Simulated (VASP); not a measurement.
InTe:

```
Te In
1.0
     0.00000    3.08000    3.08000
     3.08000    0.00000    3.08000
     3.08000    3.08000    0.00000
Te In
1 1
Direct
  0.50000 0.50000 0.50000
  0.00000 0.00000 0.00000
```

* Program: VASP 6.6.1
* Task: relaxation of cell and atoms
* Functional: PBEsol0
* Potentials or basis: VASP PAW PBE potentials, release 64 (Te, In_d)
* Cutoff: 600 eV
* k mesh: 4 × 4 × 4
* Occupations: fermi-dirac, width 0.05 eV
* Spin: no spin polarisation

At the start: pressure -1.7 GPa; volume 29.22 Å³/atom.

Problem. How do energy, volume and symmetry change on relaxing?

Solution. Over 3 steps the energy falls by 4.4 meV/atom and the volume is 28.38 Å³/atom (-2.9 %); space group Fm-3m (No. 225, to 0.05 Å).

The path:
```tsv
step	energy change (eV)	largest force (eV/Å)	pressure (GPa)	volume (Å³)
1	0.0000	0.0000	-1.73	58.44
2	-0.0062	0.0000	0.86	55.81
3	-0.0088	0.0000	-0.03	56.77
```

Final structure:
```
Te In
1.0
     0.00000    3.05035    3.05035
     3.05035    0.00000    3.05035
     3.05035    3.05035    0.00000
Te In
1 1
Direct
  0.50000 0.50000 0.50000
  0.00000 0.00000 0.00000
```

Caveat: the k mesh is coarse (spacing up to 0.44 Å⁻¹), so the values aren't converged, least of all with exact exchange; the PAW data sets were made with another functional, which shifts forces and pressure a little.

Run time: the PBEsol0 cell relaxation behind this (2 atoms in its input) needed 13 min of wall time on one MPI rank of Intel Xeon Platinum 8375C (Ice Lake). Command: `mpirun -np 1 vasp_std > vasp.out`. The host was shared with other jobs.
